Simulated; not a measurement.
A CoPtO2 cell: a crystal with Co and Pt atoms exchanged, relaxed.

```yaml
crystal:
  lattice:
    - [2.90778, -5.04647, 0.00946]
    - [5.82427, 0.00503, 0.00946]
    - [2.92056, -1.68619, 5.96961]
  atoms:
    - { symbol: Co, position: [0.00018, 0.49890, 0.50085] }
    - { symbol: Co, position: [0.50018, 0.49890, 0.50085] }
    - { symbol: Co, position: [0.00018, 0.99890, 0.50085] }
    - { symbol: Pt, position: [0.50018, 0.99890, 0.50085] }
    - { symbol: Co, position: [0.50018, 0.99890, 0.00084] }
    - { symbol: Pt, position: [0.00019, 0.99889, 0.00085] }
    - { symbol: Pt, position: [0.50019, 0.49889, 0.00085] }
    - { symbol: Pt, position: [0.00018, 0.49890, 0.00085] }
    - { symbol: O, position: [0.61504, 0.11376, 0.67964] }
    - { symbol: O, position: [0.09555, 0.11786, 0.66643] }
    - { symbol: O, position: [0.61914, 0.59427, 0.66643] }
    - { symbol: O, position: [0.11318, 0.61191, 0.66343] }
    - { symbol: O, position: [0.38533, 0.88404, 0.32205] }
    - { symbol: O, position: [0.90481, 0.87994, 0.33527] }
    - { symbol: O, position: [0.38122, 0.40353, 0.33526] }
    - { symbol: O, position: [0.88718, 0.38590, 0.33826] }
```

All numbers below come from DFT PBE, scalar-relativistic, plane waves, PAW.

Settings: cutoff 420 eV, Γ-centred mesh 7×7×6 on the computed 16-atom cell, Gaussian smearing of 0.10 eV; collinear spin from starting moments 0 0 0 0 1.89 0 0 0 0 0 0 0 0 0 0 0 μB.

Question: Describe its local order.

Answer: Counting as bonded all pairs within 1.2 times the summed covalent radii, but none from a metal cation to another cation:

```
atom → neighbour mean count mean length (Å) spread (Å)
          Co → O        5.00             1.93        0.02
          O → Co        2.50             1.93        0.02
          O → Pt        1.50             2.02        0.02
          Pt → O        3.00             2.02        0.02
```

Angles between all pairs of such bonds at an atom (mean ± spread): 110 ± 38° at Co, 108 ± 12° at O, 120 ± 43° at Pt.

Question: Does it have a gap?

Answer: It has no gap on the mesh. It lies 0.63 eV/atom below the elements' standard states (static lattices, no corrections for gases). One magnetic start was tried.

The final mesh leaves forces up to 0.04 eV/Å and stresses up to 0.6 GPa: the relaxation ran on a coarser mesh, so the cell's shape, its bonds and its energy belong partly to that mesh.

Spin-orbit coupling is left out, which matters for the bands of heavy elements. The cell holds one magnetic atom, so it can only be ferromagnetic; an antiferromagnetic order may lie lower.

Cost: 2 runs of about 27 core-minutes in all (earlier runs that led there not counted), on Intel Xeon Platinum 8488C (Sapphire Rapids) (shared hosts).